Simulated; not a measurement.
**Structure relaxation of Fe₄N**

The calculation used DFT PBE, scalar-relativistic, plane waves, PAW. Cutoff 420 eV, Γ-centred k mesh, Gaussian smearing, collinear spin, first started from parallel moments.

The start is a database structure of Fe₄N, space group Pm-3m (No. 221).

```
CELL_PARAMETERS angstrom
3.67367 0.00000 0.00000
0.00000 3.67367 0.00000
0.00000 0.00000 3.67367
ATOMIC_POSITIONS crystal
Fe 0.00000 0.50000 0.50000
Fe 0.50000 0.50000 0.00000
Fe 0.50000 0.00000 0.50000
Fe 0.00000 0.00000 0.00000
N 0.50000 0.50000 0.50000
```

Steps on the 6×6×6 mesh (5 atoms). 6 of 7 steps are shown, and the free energy counts from the last. Trial steps that were taken back and renewals of the plane-wave basis can be among the rows.

| step | ΔF (meV/atom) | V (Å³/atom) | P (GPa) |
| --- | --- | --- | --- |
| 1 | 42.1 | 9.92 | 12.97 |
| 2 | 25.5 | 10.17 | 11.40 |
| 3 | 46.9 | 11.72 | -14.35 |
| 4 | 2.9 | 10.80 | 0.28 |
| 5 | 0.1 | 10.80 | 0.70 |
| 7 | 0.0 | 10.85 | -0.03 |

A final relaxation ran on a 10×10×10 mesh. The relaxed crystal, Pm-3m (No. 221):

Space group Pm-3m (No. 221). a = 3.786 Å, b = 3.786 Å, c = 3.786 Å, α = 90.00°, β = 90.00°, γ = 90.00°
```tsv
atom	site	symmetry	x	y	z
Fe	3c	4/mm.m	0.0000	0.5000	0.5000
Fe	1a	m-3m	0.0000	0.0000	0.0000
N	1b	m-3m	0.5000	0.5000	0.5000
```

| Quantity | Value |
| --- | --- |
| Volume per atom | 10.86 Å³ |
| Density | 7.26 g/cm³ |
| Energy over the elements | -0.03 eV/atom |
| Gap on the 10×10×10 mesh | 0 eV (a metal) |
| Net moment per atom | 1.98 μB |
| Largest site moment | 2.99 μB |

Formation energies are uncorrected and refer to the elements' standard structures at the same level (N₂ as a molecule).

The final run used a 10×10×10 mesh on its 5-atom cell and 0.10 eV smearing. The k mesh leaves about 4 meV/atom of noise in metals.

Symmetry constrained the relaxation, so the result can be a saddle point.

Cost: 3 runs of about 2.1 core-minutes in all, on AMD EPYC 7B13 (Zen 3) (shared hosts).